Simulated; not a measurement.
# BiClO (P4/nmm): reference runs

Reference runs on BiClO: the cell as given and a disturbed copy.

Program: an electronic-structure code. These are calculated values, not measurements. Logs are shortened: lines on timing, memory, paths and dates and some standing lists are left out, and cuts for length are marked.

## 1. The crystal as given

It takes space group P4/nmm (No. 129, tetragonal). Conventional cell: a = 3.886 Å, b = 3.886 Å, c = 7.349 Å, α = 90.00°, β = 90.00°, γ = 90.00°. Around Bi (site symmetry 4mm) lie 4 O at 2.31 Å. Cl (site symmetry 4mm) has 5 Bi at 3.06 to 3.50 Å and 4 O at 3.24 Å and 4 Cl at 3.50 Å as nearest neighbours. O (site symmetry -4m2) has 4 Bi at 2.31 Å as nearest neighbours.

## 2. Single point, PBE

input.yaml reads:

```yaml
crystal:
  lattice:
    - [3.88551, 0.0, 0.0]
    - [0.0, 3.88551, 0.0]
    - [0.0, 0.0, 7.3489]
  atoms:
    - { symbol: Bi, position: [0.0, 0.5, 0.67096] }
    - { symbol: Bi, position: [0.5, 0.0, 0.32904] }
    - { symbol: Cl, position: [0.5, 0.0, 0.8528] }
    - { symbol: Cl, position: [0.0, 0.5, 0.1472] }
    - { symbol: O, position: [0.5, 0.5, 0.5] }
    - { symbol: O, position: [0.0, 0.0, 0.5] }
hamiltonian:
  xc: pbe
  pseudopotentials: { kind: paw }
kpoints:
  mp_grid: { grid: [7, 7, 4] }
scf:
  occupations: { method: fermi_dirac, width: 0.05 }
output:
  forces: true
  stress: true
  eigenvalues: true
  write_density: true
  write_potential: true
  elf: true
  volumetric_format: npy
```

Potentials or basis: built-in PAW.

On the command line:

```console
$ dft run input.yaml --threads 2 --pin off --max-ram 5120MiB --backend cpu --events-out ev --progress --plain --runs-dir out
```

The log of the run:

```text
Warning: RAYON_NUM_THREADS=2 ignored (pool sized by the plan → 2); use --threads N
Engine: dft, aarch64-unknown-linux-gnu
Pseudopotentials: kind: paw
Pseudopotential: Bi, paw, valence charge 15, recommended cutoff 420 eV (normal), Bi.paw
Pseudopotential: Cl, paw, valence charge 7, recommended cutoff 420 eV (normal), Cl.paw
Pseudopotential: O, paw, valence charge 6, recommended cutoff 420 eV (normal), O.paw
Functional definition: PBE
  parameter kappa = 0.804
  parameter beta = 0.06672455060314922
  exchange = pbe_x(kappa = kappa, mu = beta*pi^2/3)
  correlation = pbe_c(beta = beta)
Crystal: 6 atoms, lattice volume = 110.948 Å³
Basis set: ecut = 420 eV, 2177 PW (Γ), exchange–correlation on 54×54×100 points (8 copies of the dense FFT grid, shifted against one another)
Bands: 34, of which v1, the nominal top of the filled ones, is band 28 counted from 1 (27 counted from 0)
Symmetry: 16 space group operations
Space group: P4/nmm (ITA 129), of the structure as read, at distance tolerance 4.8e-5 Å
k-points: 30 of 196
Non-local potential: Bi, projectors of the file, l = 0: 2, l = 1: 2, l = 2: 2, l = 3: 2
Non-local potential: Cl, projectors of the file, l = 0: 2, l = 1: 2, l = 2: 2
Non-local potential: O, projectors of the file, l = 0: 2, l = 1: 2, l = 2: 1
PAW form: soft (Blöchl's): semilocal exchange-correlation on the pseudo side does not see the compensation charge
PAW one-centre angular grid: Bi, 590 points (default); XC on 64 Gauss nodes
PAW one-centre angular grid: Cl, 110 points (default); XC on 64 Gauss nodes
PAW one-centre angular grid: O, 110 points (default); XC on 64 Gauss nodes
Initial density: superposition of atomic densities (neutral atoms: chi_scale 0, normalization atom), corrected by the library's trained network
Initial wavefunctions: pseudopotential atomic-orbital guess
Functional: x = pbe(κ = 0.804, μ = 0.2195149727645171), c = pbe(β = 0.06672455060314922)
SCF iter   1: F=—  HF=-28089.405182 eV  |F-HF|=—  |Δ(HF+E_count)|=         —  Δρ=1.38e-3  dr2=1.28e-3  ethr=1.77e-3  ⟨swp⟩=6.8  Hψ=4504  notcnv=0
preconditioner: auto → Resta (q_TF=auto, 2.434 Å⁻¹)  ε∞=3.5  [insulator: Δε(μ)=2.629 eV  Ē_g=16.754 eV  σ=0.050 eV  W_gap=1.00  n_scr=28 (ndim 8)  ℏωp=26.4 eV  f_vac=0.006  D(μ)=0.00/eV (n_scr^D=0)  ε∞_Penn≈3.5]
SCF iter   2: F=—  HF=-28089.405736 eV  |F-HF|=—  |Δ(HF+E_count)|=   5.55e-4  Δρ=7.67e-4  dr2=5.34e-4  ethr=2.29e-6  ⟨swp⟩=2.6  Hψ=2202  notcnv=0
SCF iter   3: F=—  HF=-28089.406198 eV  |F-HF|=—  |Δ(HF+E_count)|=   4.61e-4  Δρ=2.40e-4  dr2=4.80e-5  ethr=9.54e-7  ⟨swp⟩=2.0  Hψ=1734  notcnv=0
SCF iter   4: F=—  HF=-28089.406147 eV  |F-HF|=—  |Δ(HF+E_count)|=   5.03e-5  Δρ=9.88e-5  dr2=8.48e-6  ethr=8.57e-8  ⟨swp⟩=2.8  Hψ=1950  notcnv=0
SCF iter   5: F=—  HF=-28089.406147 eV  |F-HF|=—  |Δ(HF+E_count)|=   2.45e-7  Δρ=1.27e-5  dr2=1.56e-7  ethr=1.51e-8  ⟨swp⟩=2.0  Hψ=1801  notcnv=0
SCF iter   6: F=-28089.406147 eV  HF=-28089.406147 eV  |F-HF|=2.95e-9  |Δ(HF+E_count)|=   6.46e-8  Δρ=2.57e-6  dr2=6.47e-9  ethr=1.79e-10  ⟨swp⟩=12.8  Hψ=7748  notcnv=0
SCF 1 converged in 6 iterations: F = -28089.406147 eV  dr2 = 6.47e-9
SCF converged after 6 iterations
Free energy (F): -28089.406147 eV
Harris-Foulkes:  -28089.406147 eV  (|F-HF|=2.95e-9)
Internal energy: -28089.406147 eV  (E = F + TS)
E sigma→0 (E₀):  -28089.406147 eV
Fermi energy:    9.317277 eV
--- Per-component energies (eV) ---
  E_band       = -195.379798
  E_kinetic    = 1276.467601
  E_local      = -4726.423409  (includes V_loc(G=0)·N_el)
  E_nonlocal   = 1282.346679
  E_hartree    = 1667.595373
  E_xc         = -667.860680
  E_vxc        = -724.924532  (∫ρ·V_xc dr)
  E_paw        = -22960.642729  (= ΣΔE_a)
  E_vpaw       = -638.041557  (= ΣTr[D̂ρ^β])
  E_aug_tail   = 0.004286  (compensation charges beyond the density's cutoff)
  E_ewald      = -3960.893269
  E_smearing   = -0.000000  (= −TS)
  E_closure    = 0.000000  (closes the sum)
  Σ components = -28089.406147   (vs F -28089.406147, Δ=0.00e0)
--- Forces (eV/Å), atoms counted from 1 ---
  atom   1  Bi     0.00000000     0.00000000     0.33724420
  atom   2  Bi     0.00000000     0.00000000    -0.33724420
  atom   3  Cl     0.00000000     0.00000000     0.02377375
  atom   4  Cl     0.00000000     0.00000000    -0.02377375
  atom   5  O      0.00000000     0.00000000    -0.00000000
  atom   6  O      0.00000000     0.00000000     0.00000000
  max |Σ_I F_I| component: 0.00e0 eV/Å
--- Stress (GPa, compression-positive) ---
        4.243472       0.000000       0.000000
        0.000000       4.243472       0.000000
        0.000000       0.000000       4.013711
  P = ⅓ Tr σ = 4.1669 GPa (41.669 kbar)
--- Band table (eV; the first three rows and the last of 30) ---
  k-point 0: bands = ["-14.0241", "-13.8147", "-13.8147", "-13.8140", "-13.8036", "-13.7696", "-13.7559", "-13.7427", "-13.7427", "-13.7285", "-10.5099", "-7.9197", "-5.8197", "-5.4925", "-1.3390", "1.2038", "3.4340", "3.4340", "5.9473", "6.2776", "6.4138", "6.4138", "6.4681", "6.4681", "6.8654", "6.8654", "6.9528", "7.1883", "11.0672", "11.7670", "13.3115", "13.3115", "15.2137", "15.2137"]
  k-point 1: bands = ["-14.0241", "-13.8146", "-13.8146", "-13.8141", "-13.8034", "-13.7697", "-13.7559", "-13.7428", "-13.7428", "-13.7285", "-10.5076", "-7.9197", "-5.9391", "-5.3695", "-1.2790", "1.0759", "3.4503", "3.4503", "5.8266", "6.1206", "6.1206", "6.2767", "6.6291", "6.6291", "7.0014", "7.0014", "7.1942", "7.4112", "10.8104", "11.3919", "13.3203", "13.3203", "15.1364", "15.1364"]
  k-point 2: bands = ["-14.0241", "-13.8145", "-13.8145", "-13.8141", "-13.8033", "-13.7698", "-13.7559", "-13.7430", "-13.7430", "-13.7285", "-10.5054", "-7.9197", "-6.0205", "-5.2847", "-1.2128", "0.9448", "3.4673", "3.4673", "5.7311", "5.9762", "5.9762", "6.2761", "6.6553", "6.6553", "7.1233", "7.1233", "7.5298", "7.5539", "10.5745", "10.9884", "13.3304", "13.3304", "15.0587", "15.0587"]
  k-point 29: bands = ["-14.0065", "-13.9980", "-13.7935", "-13.7914", "-13.7457", "-13.7448", "-13.7434", "-13.7432", "-13.7426", "-13.7381", "-8.8477", "-8.6972", "-5.2164", "-5.1783", "-1.8260", "-1.6695", "3.2809", "3.4284", "4.7750", "5.4254", "5.6161", "5.8706", "6.0751", "6.1608", "6.6802", "6.7715", "7.1314", "7.2544", "12.1162", "12.5862", "13.8846", "14.1799", "14.5161", "14.6276"]
```

Run time: 3.7 s. Hardware: 2 threads of Arm Neoverse V2, shared host; peak memory 0.42 GiB.

What came out:

| Property | Result |
| --- | --- |
| Free energy | -28089.4061 eV |
| Pressure | 4.2 GPa |
| Largest force | 0.337 eV/Å |
| Band gap on the k mesh | 2.64 eV, indirect (least direct gap 3.02 eV) |

Forces on the atoms (eV/Å):
```
Bi   0.000  0.000  0.337
Bi   0.000  0.000 -0.337
Cl   0.000  0.000  0.024
Cl   0.000  0.000 -0.024
O    0.000  0.000  0.000
O    0.000  0.000  0.000
```

Stress tensor (GPa, compression positive):
```
4.24 0.00 0.00
0.00 4.24 0.00
0.00 0.00 4.01
```

Levels at points of the mesh, in eV from the valence-band top:
```tsv
k point	band 24	band 25	band 26	band 27	band 28	band 29	band 30	band 31	band 32	band 33
(0.00, 0.00, 0.00)	-1.47	-1.07	-1.07	-0.99	-0.75	3.13	3.83	5.37	5.37	7.27
(0.00, 0.00, -0.50)	-1.28	-0.82	-0.82	-0.41	-0.39	2.64	3.05	5.39	5.39	7.12
```

Caveat: odd divisions of the mesh miss points on the zone boundary, where band edges often lie, so the gap on the mesh can be too wide; spin-orbit coupling is left out, which as a rule narrows the gap of such compounds by several tenths of an eV. A k mesh can miss the band edges.

## 3. Single point, PBE (atoms moved at random, drawn with an rms of 0.05 Å)

input.yaml reads:

```yaml
crystal:
  lattice:
    - [3.88551, 0.0, 0.0]
    - [0.0, 3.88551, 0.0]
    - [0.0, 0.0, 7.3489]
  atoms:
    - { symbol: Bi, position: [0.012271, 0.479168, 0.672224] }
    - { symbol: Bi, position: [0.4946, -0.009951, 0.329718] }
    - { symbol: Cl, position: [0.504534, -0.001636, 0.85324] }
    - { symbol: Cl, position: [-0.008013, 0.494486, 0.151477] }
    - { symbol: O, position: [0.488288, 0.50309, 0.501228] }
    - { symbol: O, position: [-0.00611, -0.028342, 0.498888] }
hamiltonian:
  xc: pbe
  pseudopotentials: { kind: paw }
kpoints:
  mp_grid: { grid: [7, 7, 4] }
scf:
  occupations: { method: fermi_dirac, width: 0.05 }
output:
  forces: true
  stress: true
  eigenvalues: true
```

Potentials or basis: built-in PAW.

On the command line:

```console
$ dft run input.yaml --threads 2 --pin off --max-ram 5120MiB --backend cpu --events-out ev --progress --plain --runs-dir out
```

Run time: 14 s. Hardware: 2 threads of Arm Neoverse V2, shared host; peak memory 0.52 GiB.

The run converged. Its results:

```yaml
Free_energy: -28089.3398 eV
Pressure: 4.5 GPa
Largest_force: 0.786 eV/Å
Band_gap_on_the_k_mesh: 2.57 eV, indirect (least direct gap 2.97 eV)
```

Forces in eV/Å, atoms in the order of the input:
```
Bi  -0.319  0.054  0.258
Bi   0.009  0.018 -0.342
Cl  -0.122 -0.119  0.059
Cl   0.030  0.005 -0.147
O    0.397 -0.678 -0.002
O    0.006  0.720  0.174
```

Stress tensor (GPa, compression positive):
```
 4.85 -0.07 -0.90
-0.07  4.29 -0.30
-0.90 -0.30  4.29
```

Levels at points of the mesh, in eV from the valence-band top:
```csv
k point,band 25,band 26,band 27,band 28,band 29,band 30,band 31,band 32
"(0.00, 0.00, 0.00)",-1.20,-1.12,-0.94,-0.77,3.08,3.77,5.33,5.43
"(0.00, 0.00, -0.50)",-0.91,-0.90,-0.47,-0.40,2.57,3.04,5.35,5.43
```

Caveat: odd divisions of the mesh miss points on the zone boundary, where band edges often lie, so the gap on the mesh can be too wide; spin-orbit coupling is left out, which as a rule narrows the gap of such compounds by several tenths of an eV. A k mesh can miss the band edges.
